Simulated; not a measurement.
**Trial inputs on Mn**

The reference input for the program (plane-wave DFT with PAW):

```yaml
crystal:
  lattice:
    - [-1.39327374, 1.39327374, 1.39327374]
    - [1.39327374, -1.39327374, 1.39327374]
    - [1.39327374, 1.39327374, -1.39327374]
  atoms:
    - { symbol: Mn, position: [0.0, 0.0, 0.0], spin: 4.0 }
basis:
  ecutwfc: 420
kpoints:
  mp_grid: { grid: [8, 8, 8] }
hamiltonian:
  xc: pbe
scf:
  occupations: { method: gaussian, width: 0.1 }
  lower_state_search: "off"
output:
  forces: true
  stress: true
  eigenvalues: true
  populations: true
magnetization:
  spin_polarized: true
```

Command:

```bash
dft run input.yaml --threads 1 --pin off --max-ram 1331MiB --backend cpu --events-out ev --progress --plain --runs-dir out
```

The run converges in 10 SCF iterations on 29 irreducible k-points: pressure 1.03 GPa, no gap, cell moment 0.69 μB.

These settings were drawn at random to show what each does; none of the numbers is a converged property of the crystal. Each trial's input is given as a difference from the reference's; energies are extrapolated to zero smearing where there is one, and pressure is positive in compression.

Question: Trial 1 (the one atom moved, which only shifts the crystal as a whole):

```diff
 crystal:
   atoms:
-    - { symbol: Mn, position: [0.0, 0.0, 0.0], spin: 4.0 }
+    - { symbol: Mn, position: [0.395, 0.344, 0.076], spin: 0.76 }
+  symmetry: { detect: false }
 basis:
-  ecutwfc: 420
+  ecutwfc: 320
 kpoints:
-  mp_grid: { grid: [8, 8, 8] }
+  mp_grid: { grid: [2, 2, 2], shift: [0.5, 0.5, 0.5] }
 scf:
+  max_iter: 30
+  convergence: { dr2_threshold: "1e-6 eV" }
+relax:
+  adjacent_minimum: "off"
+  f_tol: 0.09
+  max_steps: 5
+  cell: { fix: [shape] }
```

How does this run end?

Answer: It warns that the cutoff lies under the recommended one, 420 eV for these potentials; that the SCF threshold is loose for the forces; that the SCF threshold is loose for the stress. The run stops unconverged after 38 SCF iterations:

```text
Error: variable-cell relaxation did not converge after 5 `relax_step` rows, as none of its last 1 fresh-basis SCF(s) at a relaxed cell met both thresholds with a finite energy. The last misses `relax.cell.stress_tol`: largest allowed force component 0.00e0 eV/Å (`relax.f_tol` 9.00e-2 eV/Å) …
```

Next try, with these keys changed back:

```diff
-relax:
-  adjacent_minimum: "off"
-  f_tol: 0.09
-  max_steps: 5
-  cell: { fix: [shape] }
```

The run converges in 10 SCF iterations on 4 irreducible k-points: energy 1.15 eV per atom above the reference, pressure 26.34 GPa, no gap, cell moment 0.50 μB. It warns that the cutoff lies under the recommended one, 420 eV for these potentials; that the SCF threshold is loose for the forces; that the SCF threshold is loose for the stress.

Question: Trial 2:

```diff
 crystal:
   lattice:
-    - [-1.39327374, 1.39327374, 1.39327374]
-    - [1.39327374, -1.39327374, 1.39327374]
-    - [1.39327374, 1.39327374, -1.39327374]
+    - [-1.39327374, 1.39327374, 1.39327374]
+    - [1.39327374, -1.39327374, 1.39327374]
+    - [0.0, 0.0, 2.78654748]
   atoms:
-    - { symbol: Mn, position: [0.0, 0.0, 0.0], spin: 4.0 }
+    - { symbol: Mn, position: [0.0, 0.0, 0.0], spin: 0.76 }
 basis:
-  ecutwfc: 420
+  ecutwfc: 550
 scf:
-  occupations: { method: gaussian, width: 0.1 }
+  occupations: { method: tetrahedron }
+  max_iter: 96
```

What does the program give?

Answer: The program refuses the input:

```text
Error: invalid value for `crystal.lattice`: the lattice is degenerate (Ω = 0 Å³): its volume is under 1e-10 Å³
```

Next try, with these keys changed back:

```diff
 crystal:
   lattice:
-    - [-1.39327374, 1.39327374, 1.39327374]
-    - [1.39327374, -1.39327374, 1.39327374]
-    - [0.0, 0.0, 2.78654748]
+    - [-1.39327374, 1.39327374, 1.39327374]
+    - [1.39327374, -1.39327374, 1.39327374]
+    - [1.39327374, 1.39327374, -1.39327374]
```

The run converges in 12 SCF iterations on 29 irreducible k-points: energy 12.3 meV per atom above the reference, pressure 3.44 GPa, no gap, cell moment 0.91 μB. It warns that the printed bands weren't solved further after the SCF; that the state wasn't tested for a lower one; that forces and stress under tetrahedra may miss the energy's slope.

Question: Trial 3:

```diff
 crystal:
   atoms:
-    - { symbol: Mn, position: [0.0, 0.0, 0.0], spin: 4.0 }
+    - { symbol: Mn, position: [0.0, 0.0, 0.0] }
 kpoints:
-  mp_grid: { grid: [8, 8, 8] }
+  mp_grid: { grid: [3, 8, 1] }
 hamiltonian:
-  xc: pbe
+  xc: blyp
 scf:
-  lower_state_search: "off"
+  n_extra_bands: 1
 output:
-  populations: true
-magnetization:
-  spin_polarized: true
```

What happens?

Answer: The run converges in 7 SCF iterations on 13 irreducible k-points: pressure 42.73 GPa, no gap. It warns that the mesh lowers the symmetry.

Question: Trial 4:

```diff
 crystal:
   atoms:
-    - { symbol: Mn, position: [0.0, 0.0, 0.0], spin: 4.0 }
+    - { symbol: Mn, position: [0.0, 0.0, 0.0], spin: 0.76 }
 basis:
-  ecutwfc: 420
+  ecutwfc: "34 Ry"
```

What happens?

Answer: The run converges in 14 SCF iterations on 29 irreducible k-points: energy 0.62 meV per atom below the reference, pressure 1.03 GPa, no gap, cell moment 0.69 μB.

Question: Trial 5:

```diff
 crystal:
   atoms:
-    - { symbol: Mn, position: [0.0, 0.0, 0.0], spin: 4.0 }
+    - { symbol: Mn, position: [0.0, 0.0, 0.0], spin: 0.76 }
 basis:
+  ecutrho_ratio: 5
 kpoints:
-  mp_grid: { grid: [8, 8, 8] }
+  mp_grid: { grid: [6, 6, 6] }
 hamiltonian:
+  dispersion: d3bj
+accuracy: medium
```

How does this run end?

Answer: The run converges in 13 SCF iterations on 16 irreducible k-points: pressure -3.57 GPa, no gap, cell moment 0.81 μB.

Question: Trial 6:

```diff
 crystal:
   atoms:
-    - { symbol: Mn, position: [0.0, 0.0, 0.0], spin: 4.0 }
+    - { symbol: Mn, position: [0.0, 0.0, 0.0], spin: 0.76 }
-basis:
-  ecutwfc: 420
+basis: {}
 kpoints:
-  mp_grid: { grid: [8, 8, 8] }
+  mp_grid: { grid: [10, 10, 10] }
 hamiltonian:
-  xc: pbe
+  xc: rpbe
```

How does this run end?

Answer: The run converges in 15 SCF iterations on 47 irreducible k-points: pressure 6.16 GPa, no gap, cell moment 0.55 μB.

Question: Trial 7:

```diff
 crystal:
   atoms:
-    - { symbol: Mn, position: [0.0, 0.0, 0.0], spin: 4.0 }
+    - { symbol: Mn, position: [0.0, 0.0, 0.0], spin: 0.76 }
 basis:
-  ecutwfc: 420
+  ecutwfc: "22 Ha"
 kpoints:
-  mp_grid: { grid: [8, 8, 8] }
+  mp_grid: { grid: [1, 2, 1] }
 hamiltonian:
-  xc: pbe
+  xc: pbesol
 scf:
-  occupations: { method: gaussian, width: 0.1 }
+  occupations: { method: fermi_dirac, width: "3000 K" }
+  mixing: { beta: 0.1, ndim: 3 }
+  max_iter: 80
+  convergence: { dr2_threshold: "1e-6 eV" }
 output:
+  dos: { projected: true }
```

What does the program give?

Answer: The run converges in 19 SCF iterations on 2 irreducible k-points: pressure 33.60 GPa, no gap, cell moment 1.07 μB. It warns that the SCF threshold is loose for the forces; that the SCF threshold is loose for the stress; that the mesh lowers the symmetry.

Question: Trial 8 (volume scaled):

```diff
 crystal:
   lattice:
-    - [-1.39327374, 1.39327374, 1.39327374]
-    - [1.39327374, -1.39327374, 1.39327374]
-    - [1.39327374, 1.39327374, -1.39327374]
+    - [-1.4382487772, 1.4382487772, 1.4382487772]
+    - [1.4382487772, -1.4382487772, 1.4382487772]
+    - [1.4382487772, 1.4382487772, -1.4382487772]
   atoms:
-    - { symbol: Mn, position: [0.0, 0.0, 0.0], spin: 4.0 }
+    - { symbol: Mn, position: [0.0, 0.0, 0.0], spin: 0.76 }
 hamiltonian:
+  hubbard: { sites: [{ species: Mn, l: d, u_eff: 3.6 }] }
+  dispersion: d3bj
 scf:
+  convergence: { dr2_threshold: "1e-2 eV" }
```

How does this run end?

Answer: The run converges in 20 SCF iterations on 29 irreducible k-points: pressure 58.69 GPa, no gap, cell moment 3.81 μB. It warns that the count of filled bands differs between k-points; that the SCF threshold is loose for the forces; that the SCF threshold is loose for the stress. Under a U the state reached may not be the lowest.

Run times: 10 of the runs behind this (1 unconverged or failed) lasted 2 to 7.2 s of wall time each (median 3.5 s), on one thread (processor not recorded). For example: BLYP single point, 2 s; PBEsol single point, 2.7 s; PBE+D3(BJ) single point, 3 s; PBE single point (4 runs), 2.2 to 4.4 s each; RPBE single point, 7 s; PBE+D3(BJ)+U single point, 7.2 s. This isn't a like-for-like benchmark. The program was a development build.
